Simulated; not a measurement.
The system is CSO.

```xyz
3
Lattice="3.2940 1.9018 2.0235 -3.2940 1.9018 2.0235 0.0000 -3.8036 2.0235" Properties=species:S:1:pos:R:3 pbc="T T T"
S     0.0000    0.0000    3.2842
O     0.0000    0.0000    6.0189
C     0.0000    0.0000    4.8425
```

The cell comes from a database or a generator and needn't be the stable form of this composition.

Base run:

* Program: an electronic-structure code
* Functional: r2SCAN
* Potentials or basis: all-electron LAPW, scalar-relativistic
* Cutoff: 787 eV (chosen from the basis error)
* Basis error allowed: 0.002 eV/atom
* k mesh: 7 × 7 × 7
* Occupations: fermi-dirac, width 0.05 eV
* Spin: no spin polarisation

Its results: band gap on the k mesh 5.37 eV, indirect (least direct gap 5.50 eV); pressure -1.8 GPa; largest force 1.622 eV/Å.

**Question.** The run is repeated on the same cell with these changes: functional from r2SCAN to PBEsol. What comes out?

**Answer.** Band gap on the k mesh 4.91 eV, indirect (least direct gap 5.04 eV); pressure -0.7 GPa; largest force 0.989 eV/Å.

r2SCAN gives the wider gap, since meta-GGAs in the generalised Kohn-Sham scheme recover part of the derivative discontinuity.

Caveats: forces of over 1 eV/Å show positions far from the minimum, so gaps and moduli don't describe the material at rest (some runs).

A k mesh can miss the band edges.

Wall-clock times with 3 atoms in the input: PBEsol band structure, 77 s; r2SCAN band structure, 2 min. They ran on 2 threads of Intel Xeon Platinum 8375C (Ice Lake). The times give a sense of scale, and aren't a controlled comparison. The hosts were shared, so the times are rough. The program was a development build.
